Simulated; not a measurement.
EuMn2As2:

```
Eu As Mn
1.0
     4.28700    0.00000    0.00000
    -2.14350    3.71265    0.00000
     0.00000    0.00000    7.22500
Eu As Mn
1 2 2
Direct
  0.00000 0.00000 0.00000
  0.66667 0.33333 0.74000
  0.33333 0.66667 0.26000
  0.66667 0.33333 0.38000
  0.33333 0.66667 0.62000
```

Alike in all runs: program unnamed; functional PBE; potentials or basis built-in PAW; cutoff 420 eV (not typed: the program's choice for these potentials); k mesh 7 × 7 × 4; occupations fermi-dirac, width 0.05 eV.

Starts and where they ended:

| start | free energy over the lowest (meV/atom) | net moment (μB) | site or absolute moments (μB) | gap |
| --- | --- | --- | --- | --- |
| collinear spin, random start of up to 1.66 μB | 0.0 | -6.93 | Eu -6.73; As +0.02; Mn +3.80, -3.82 | none (metal or under the smearing width) |
| collinear spin, antiferromagnetic start of up to 7 μB | 0.0 | 6.93 | Eu +6.73; As -0.02; Mn -3.80, +3.82 | none (metal or under the smearing width) |
| no spin polarisation | 1941.1 | - | - | none (metal or under the smearing width) |
| collinear spin, ferrimagnetic start of up to 7 μB | 0.0 | 6.93 | Eu +6.73; As -0.02; Mn -3.80, +3.82 | none (metal or under the smearing width) |
| collinear spin, ferromagnetic start of up to 7 μB | 128.9 | 15.40 | Eu +6.76; As -0.04; Mn +3.86 | none (metal or under the smearing width) |

The spin-polarised runs without a constraint all converged, yet they end up to 129 meV/atom apart: a converged run can sit in a state that isn't the lowest. Allowing spin polarisation gains 1941 meV/atom. A still lower state may exist.

Caveats: without U or exact exchange the f levels are misplaced, which can close gaps and shift moments and volumes; spin-orbit coupling is left out, which moves the levels of the heavy elements (some runs); the magnetic or orbital state may not be the lowest (some runs); forces of over 1 eV/Å show positions far from the minimum, so gaps and moduli don't describe the material at rest (some runs).

Run times: 5 timed runs behind this (PBE single point; inputs of 5 atoms) needed 30 to 49 s of wall time each (median 34 s), on 2 threads of Arm Neoverse V2. Launch command: `dft run input.yaml --threads 2 --pin off --max-ram 5632MiB --backend cpu --events-out ev --progress --plain --runs-dir out`. The hosts were shared with other jobs. The program was a development build.
